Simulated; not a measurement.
A 12-atom cell of CaWO4 (I4_1/a) from a materials database at its r2SCAN geometry, run at 2 levels of theory. Calculated for a static, non-magnetic cell.

The PBE+SOC input:
```yaml
crystal:
  lattice:
    - [3.7064506347, -5.6703556839, -0.0480749091]
    - [3.7064506347, 5.6703556839, -0.0480749091]
    - [-3.657855285, 0.0, 3.7553518002]
  atoms:
    - { symbol: Ca, position: [0.6250220701, 0.3749779299, 0.75] }
    - { symbol: Ca, position: [0.3749779299, 0.6250220701, 0.25] }
    - { symbol: W, position: [0.1249371495, 0.8750628505, 0.75] }
    - { symbol: W, position: [0.8750628505, 0.1249371495, 0.25] }
    - { symbol: O, position: [0.9424236133, 0.3644286134, 0.1621409442] }
    - { symbol: O, position: [0.6355713866, 0.0575763867, 0.3378590558] }
    - { symbol: O, position: [0.0575763867, 0.6355713866, 0.8378590558] }
    - { symbol: O, position: [0.3644286134, 0.9424236133, 0.6621409442] }
    - { symbol: O, position: [0.2802748935, 0.2023683786, 0.1448380381] }
    - { symbol: O, position: [0.7976316214, 0.7197251065, 0.3551619619] }
    - { symbol: O, position: [0.7197251065, 0.7976316214, 0.8551619619] }
    - { symbol: O, position: [0.2023683786, 0.2802748935, 0.6448380381] }
kpoints:
  mp_grid: { grid: [6, 6, 8] }
  band_path:
    path:
      - [0.0, 0.0, 0.0]
      - [0.0, 0.0, 0.5]
      - [-0.2502628393, 0.2502628393, 0.5]
      - [-0.7497371607, -0.2502628393, 0.5]
      - [-0.5, -0.5, 0.5]
      - [-0.5, 0.5, 0.0]
      - [-0.5, 0.0, 0.5]
      - [-0.5, 0.0, 0.0]
    npoints: 1
hamiltonian:
  xc: pbe
scf:
  occupations: { method: fixed }
  n_extra_bands: 14
magnetization:
  noncollinear: true
  spin_orbit: true
output:
  forces: true
  stress: true
  eigenvalues: true
```

Main results, then, where recorded, the levels near the gap in eV from the Fermi energy (columns number the bands from 0), one row a point of the path (Γ, A, I₂, I, M₂, Y, L₂, V₂):
```
Crystal: 12 atoms, lattice volume = 155.857 Å³
Symmetry: 4 space group operations + 4 with time reversal
Magnetic group: BNS 15.86 (UNI 93)
```
```
Basis set: ecut = 420 eV, 3043 PW (Γ)
k-points: 89 of 288
SCF converged after 10 iterations
Free energy (F): -29004.282661 eV
Fermi energy:    7.375028 eV
--- Forces (eV/Å), atoms counted from 1 ---
  atom   1  Ca      0.00000      0.00092      0.00000
  atom   2  Ca      0.00000    -0.00092      0.00000
  atom   3  W       0.00000      0.00020      0.00000
  atom   4  W       0.00000    -0.00020      0.00000
  atom   5  O       0.33954      0.21620    -0.10584
  atom   6  O     -0.33954      0.21620      0.10584
  atom   7  O     -0.33954    -0.21620      0.10584
  atom   8  O       0.33954    -0.21620    -0.10584
  atom   9  O       0.10493      0.21557      0.33789
  atom  10  O     -0.10493      0.21557    -0.33789
  atom  11  O     -0.10493    -0.21557    -0.33789
  atom  12  O       0.10493    -0.21557      0.33789
--- Stress (GPa, compression-positive) ---
        4.883496       0.000000      -0.001060
        0.000000       4.640537       0.000000
       -0.001060       0.000000       4.874753
  P = ⅓ Tr σ = 4.7996 GPa (47.996 kbar)
```

With PBE+SOC the gap is 4.16 eV and direct, at Γ.

Q: In the first input these blocks are replaced (the band path and keys that only write files left aside):
```yaml
hamiltonian:
  xc: r2scan
scf:
  occupations: { method: fixed }
  n_extra_bands: 7
```
(magnetization left out)
What comes out?

A:
```
Basis set: ecut = 500 eV, 4029 PW (Γ)
k-points: 89 of 288
SCF converged after 7 iterations
Free energy (F): -29000.319428 eV
Fermi energy:    6.926133 eV
--- Forces (eV/Å), atoms counted from 1 ---
  atom   1  Ca      0.00000      0.00087      0.00000
  atom   2  Ca      0.00000    -0.00087      0.00000
  atom   3  W       0.00000    -0.00071      0.00000
  atom   4  W       0.00000      0.00071      0.00000
  atom   5  O     -0.00018    -0.00337    -0.00031
  atom   6  O       0.00018    -0.00337      0.00031
  atom   7  O       0.00018      0.00337      0.00031
  atom   8  O     -0.00018      0.00337    -0.00031
  atom   9  O     -0.00070    -0.00344    -0.00190
  atom  10  O       0.00070    -0.00344      0.00190
  atom  11  O       0.00070      0.00344      0.00190
  atom  12  O     -0.00070      0.00344    -0.00190
--- Stress (GPa, compression-positive) ---
        0.003406       0.000000      -0.001097
        0.000000      -0.018669       0.000000
       -0.001060       0.000000      -0.006522
  P = ⅓ Tr σ = -0.0073 GPa (-0.073 kbar)
```
```tsv
band_44	band_45	band_46	band_47	band_48	band_49	band_50
-0.651	-0.343	-0.001	0.000	4.603	5.060	5.324
-0.575	-0.575	-0.439	-0.439	4.812	4.812	5.369
-0.559	-0.559	-0.478	-0.478	4.811	4.811	5.373
-0.559	-0.559	-0.478	-0.478	4.811	4.811	5.373
-0.575	-0.575	-0.438	-0.438	4.812	4.812	5.369
-0.409	-0.408	-0.055	-0.053	4.776	4.778	5.096
-0.631	-0.534	-0.303	-0.254	4.929	5.062	5.147
-0.631	-0.532	-0.302	-0.253	4.930	5.061	5.147
```
r2SCAN gives a direct gap of 4.60 eV at Γ. The mean stress is close to zero (-0.01 GPa).

Totals of different functionals, or with and without spin-orbit coupling, can't be compared.

Only the levels marked +SOC include spin-orbit coupling.

Timing: 5 timed runs behind this (inputs of 12 atoms) took 7.6 to 65 s of wall time each (median 39 s), on 4 threads of AMD EPYC 9R45 (Zen 5). Among them: PBE band structure, 7.6 s; r2SCAN single point, 12 s; PBE relaxation, 39 s; r2SCAN relaxation, 39 s. Launch command: `dft run input.yaml --threads 4 --pin off --max-ram 7372MiB --backend cpu --events-out ev --progress --plain --runs-dir out`. This isn't a like-for-like benchmark. The hosts were shared, so the times are rough. The program was a development build.
